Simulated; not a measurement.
Runs of the program on SnS. It takes space group Cmcm (No. 63, orthorhombic). Conventional cell: a = 4.148 Å, b = 11.480 Å, c = 4.177 Å, α = 90.00°, β = 90.00°, γ = 90.00°. Sn (site symmetry m2m) has 5 S at 2.63 to 2.96 Å as nearest neighbours. S (site symmetry m2m) has 5 Sn at 2.63 to 2.96 Å as nearest neighbours. Measurements of this composition are mostly on another form, of space group No. 62.

```csv
task,level,spin,cell,k mesh,cutoff (eV),smearing,atoms under strain,points for each segment of the path,gap on the mesh (eV),pressure (GPa),relaxed volume (Å³/atom),largest force (eV/Å)
elastic constants,PBEsol,off,as given,5 × 5 × 5,420,fixed,clamped,-,0.94,-4.3,-,(a)
band structure,PBEsol,off,as given,7 × 7 × 7,420,fermi-dirac 0.05 eV,-,14,(b),-4.3,-,0.49
relaxation of cell and atoms,PBE+D3(BJ),off,relaxed,7 × 7 × 7,420,fermi-dirac 0.05 eV,-,-,(c),0.0,23.37,-
single point,PBE,off,as given,7 × 7 × 7,420,gaussian 0.013 eV,-,-,0.85,-1.4,-,0.43
single point,PBE,off,as given,7 × 7 × 7,420,gaussian 0.015 eV,-,-,0.85,-1.4,-,0.43
single point,PBE,off,as given,7 × 7 × 7,420,gaussian 0.014 eV,-,-,0.85,-1.4,-,0.43
relaxation of cell and atoms,PBEsol,off,relaxed,7 × 7 × 7,420,fermi-dirac 0.05 eV,-,-,-,0.0,23.06,-
band structure,r2SCAN,"SOC, no magnetisation",as given,5 × 5 × 5,500,fermi-dirac 0.05 eV,-,14,-,-2.7,-,0.61
```

Alike in all rows: potentials or basis built-in PAW.

Task: Fill in the values left out.

Result: (a) 0.48; (b) 0.79; (c) 0.34.

Caveats: spin-orbit coupling is left out, which moves the levels of the heavy elements (some runs); the cell was measured hot, at 905 K (some runs); odd divisions of the mesh miss points on the zone boundary, where band edges often lie, so the gap on the mesh can be too wide (some runs); the PAW data sets come from PBE, with cores solved anew for the run's functional, which leaves a small shift of forces and pressure (some runs); the plane-wave basis is chosen anew once the cell has moved, so the energies of steps on either side of that aren't comparable (some runs); the cell is more than 3 GPa from zero pressure, which shifts response properties (some runs); the k mesh misses the band edges, so the gap on the mesh is wider than the one along the path (some runs).

A k mesh can miss the band edges, and rows without SOC leave out spin-orbit coupling on Sn.

Wall times with 4 atoms in the input: PBE single point (3 runs), 5.6 to 5.9 s each; PBEsol band structure, 29 s; PBE+D3(BJ) cell relaxation, 61 s; PBEsol cell relaxation, 65 s; PBEsol elastic-constant run, 78 s; r2SCAN band structure with spin-orbit coupling, 4.2 min. They ran on 2 threads of AMD EPYC (Zen 3). Launch command: `dft run input.yaml --threads 2 --pin off --max-ram 5632MiB --backend cpu --events-out ev --progress --plain --runs-dir out`. This isn't a like-for-like benchmark. The hosts were shared, so the times are rough. The program was a development build.
